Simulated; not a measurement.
# CdTe as a strained film

Level of theory: DFT PBE, scalar-relativistic, plane waves, PAW. (420 eV cutoff, 6×6×4 k-mesh, Gaussian smearing of 0.02 eV, no spin polarisation)

Reference structure (relaxed):

```xyz
4
Lattice="4.6767 0.0000 0.0000 -2.3384 4.0502 0.0000 0.0000 0.0000 7.6655" Properties=species:S:1:pos:R:3 pbc="T T T"
Cd    0.0000    2.7001    0.0017
Cd    2.3384    1.3501    3.8344
Te    0.0000    2.7001    2.8729
Te    2.3384    1.3501    6.7056
```

The a-b plane is strained alike in both directions, as on a substrate, while c and the atoms relax within the symmetry that the strain leaves. Stress is positive in compression; energies are free energies at the smearing used, per atom.

```tsv
strain (%)	c (Å)	σ in plane (GPa)	ΔE (meV/atom)
-6.0	8.0158	4.42	57.13
-4.0	7.8935	2.84	24.79
-2.0	7.7760	1.36	5.98
+0.0	7.6655	-0.02	0.00
+2.0	7.5541	-1.25	5.85
+4.0	7.4510	-2.32	22.28
+6.0	7.3534	-3.22	47.86
```

Get the biaxial modulus twice, from the stresses and from the energies of the innermost pair.

From stress: M = −Δσ/Δε = (1.36 − (-1.25)) / 0.040 = 65 GPa. Two in-plane directions each store σε/2, so the energy density is Mε²: M = (mean ΔE)/(V ε²) = 5.91 meV / (36.299 Å³ × 0.020²) × 0.16022 GPa Å³/meV = 65 GPa. The two agree.

How well does Mε², with M from the stresses, predict the outermost points?

53.1 meV predicted against 57.1 computed at -6.0 %; 53.1 meV predicted against 47.9 computed at +6.0 %. Compression costs more than stretching, the usual sign of bonds that stiffen as they shorten.

How does c respond, and up to what thickness can a film with 1 % or 2 % misfit stay coherent on a thick substrate?

c answers with ε_c = −0.72 ε. In an isotropic solid that ratio is 2ν/(1 − ν), so ν = r/(2 + r) = 0.27. A film of thickness h stores Mε²h per area, 6.5 mJ/m² per nm at 1 %. The Matthews–Blakeslee balance for pure edge misfit dislocations, h = b/(8πf(1 + ν)) × (ln(h/b) + 1), with b taken as the in-plane vector a = 4.68 Å, solved by iteration, gives 4.9 nm at f = 1 % and 1.7 nm at 2 %. This is an isotropic estimate in which the moduli cancel; the real Burgers vector, glide system, anisotropy and slow kinetics can shift it by a factor of a few, mostly upward.

This wurtzite form isn't the usual stable structure of the compound.

Cost: 7 runs of about 5.8 core-minutes in all, on Arm Neoverse V1 (shared hosts).